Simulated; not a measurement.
# A series in volume per atom on ZrPt

Periodic Kohn-Sham DFT of a crystal at fixed atoms; pressure and stress are positive in compression; the energy is the free energy less that of spherical unpolarised free atoms; site moments are those in the method's own spheres, positive along +z. The results are calculated, by an electronic-structure code.

Cell of the first row (space group Pm-3m, No. 221):
```
ZrPt
1.0
      3.3147     0.0000     0.0000
      0.0000     3.3147     0.0000
      0.0000     0.0000     3.3147
Zr Pt
1 1
Direct
  0.50000 0.50000 0.50000
  0.00000 0.00000 0.00000
```

Settings of every row: method all-electron LAPW; functional PBE; relativity scalar; k mesh 10x10x10; filling fermi-dirac; smearing width 0.05 eV; basis error target 1 meV/atom; nucleus gaussian.

Atom start moment: 0 on all atoms.

Limits: no spin-orbit coupling on heavy atoms; the cell comes from a prototype or a list of computed structures and needn't be the stable phase.

```
row  volume per atom (Å³)  pressure (GPa)  energy less free atoms (eV/atom)
  1                 18.21           6.507                           -7.6195
  2                18.589               ?                                 ?
  3                18.968          -0.805                           -7.6324
  4                19.348          -3.909                           -7.6267
  5                19.727          -6.692                           -7.6141
```

Question: what pressure and energy less free atoms should row 2 give?

Worked fit of pressure. Take u = (V_r/V)^(2/3) − 1 with V_r = 19.158 Å³ an atom, which is twice the finite (Eulerian) strain; such expansions in the strain, on which the Birch-Murnaghan equation of state is built, carry the rest volume and the bulk modulus. The shown rows have u = 0.03441, 0.00667, -0.00656, -0.01932. Least squares give pressure = −2.4007 + 235.256 × u + 685.73 × u² GPa; a straight line predicts inner rows, each left out in turn, worse (root mean square 0.3 against 0.011 GPa). The rows lie off it by 0.001, -0.004, 0.005, -0.002 (root mean square 0.0034 GPa). The pressure vanishes at u = 0.0099, or V = 18.88 Å³ an atom, and there the bulk modulus at fixed shape and fractions is B = −V dP/dV = (2/3)(1 + u) dP/du = 168 GPa. The withheld row has u = 0.0203, so the fit gives −2.4007 + 235.256 × (0.0203) + 685.73 × (0.0203)² = 2.658 GPa.

The calculation gave 2.654 GPa. The fit lies 0.004 GPa (0.03 % of the column's range) above it; its largest miss of a shown row is 0.005 GPa.

Worked fit of energy less free atoms. Take u = (V_r/V)^(2/3) − 1 with V_r = 19.158 Å³ an atom, which is twice the finite (Eulerian) strain; such expansions in the strain, on which the Birch-Murnaghan equation of state is built, carry the rest volume and the bulk modulus. The shown rows have u = 0.03441, 0.00667, -0.00656, -0.01932. Least squares give energy less free atoms = −7.63048 − 0.4288 × u + 21.732 × u² eV/atom; a straight line predicts inner rows, each left out in turn, worse (root mean square 0.0096 against 7e-05 eV/atom). All shown rows lie on it to the printed digit. Its lowest point lies at u = 0.0099, or V = 18.88 Å³ an atom, and the curvature there gives the bulk modulus at fixed shape and fractions, B = (4/9)(1 + u)² E″(u)/V = 167 GPa. The withheld row has u = 0.0203, so the fit gives −7.63048 − 0.4288 × (0.0203) + 21.732 × (0.0203)² = -7.6302 eV/atom.

The calculation gave -7.6303 eV/atom. The fit lies 0.0001 eV/atom (0.55 % of the column's range) above it, one unit of the last digit.

Cost: 5 timed runs behind this (inputs of 2 atoms) took 24 to 38 s of wall time each (median 26 s), on one thread of Arm Neoverse V2. Launch command: `dft run input.yaml --threads 1 --pin off --max-ram 2048MiB --backend cpu --events-out ev --progress --plain --runs-dir out`. The hosts were shared, so the times are rough. The program was a development build.
